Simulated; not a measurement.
**CrB2: the effect of functional**

The system is CrB2.

```xyz
3
Lattice="2.9897 0.0000 0.0000 -1.4948 2.5891 0.0000 0.0000 0.0000 3.0903" Properties=species:S:1:pos:R:3 pbc="T T T"
Cr    0.0000    0.0000    0.0000
B     1.4948    0.8630    1.5452
B     0.0000    1.7261    1.5452
```

The cell isn't the ideal one: volume scaled by 1.02.

Alike in all runs:

* Program: an electronic-structure code
* Task: single point
* Potentials or basis: built-in PAW
* k mesh: 10 × 10 × 9
* Occupations: fermi-dirac, width 0.05 eV
* Spin: collinear spin, ferromagnetic start
* Starting moments: [3.0, 0.0, 0.0] μB

Question: One run gave: pressure -3.4 GPa; moment 2.07 μB. Which functional did it use?
A. r2SCAN
B. PBEsol
C. LDA

Answer: A.

```tsv
functional	cutoff	pressure (GPa)	moment (μB)
LDA	420 eV (not typed: the program's choice for these potentials)	-23.7	0.99
PBEsol	420 eV (not typed: the program's choice for these potentials)	-15.6	1.25
r2SCAN	500 eV (not typed: the program's choice for these potentials)	-3.4	2.07
```

Caveats: a cell with one magnetic atom can't hold antiferromagnetic order, which such compounds often take; the PAW data sets come from PBE, with cores solved anew for the run's functional, which leaves a small shift of forces and pressure; the magnetic or orbital state may not be the lowest (some runs).

Wall time of the runs with 3 atoms in the input: LDA single point, 4.3 s; PBEsol single point, 4.4 s; r2SCAN single point, 8.1 s. They ran on 2 threads of Intel Xeon at 2.7 GHz. Launch command: `dft run input.yaml --threads 2 --pin off --max-ram 5632MiB --backend cpu --events-out ev --progress --plain --runs-dir out`. This isn't a like-for-like benchmark. The hosts were shared, and the program was a development build.
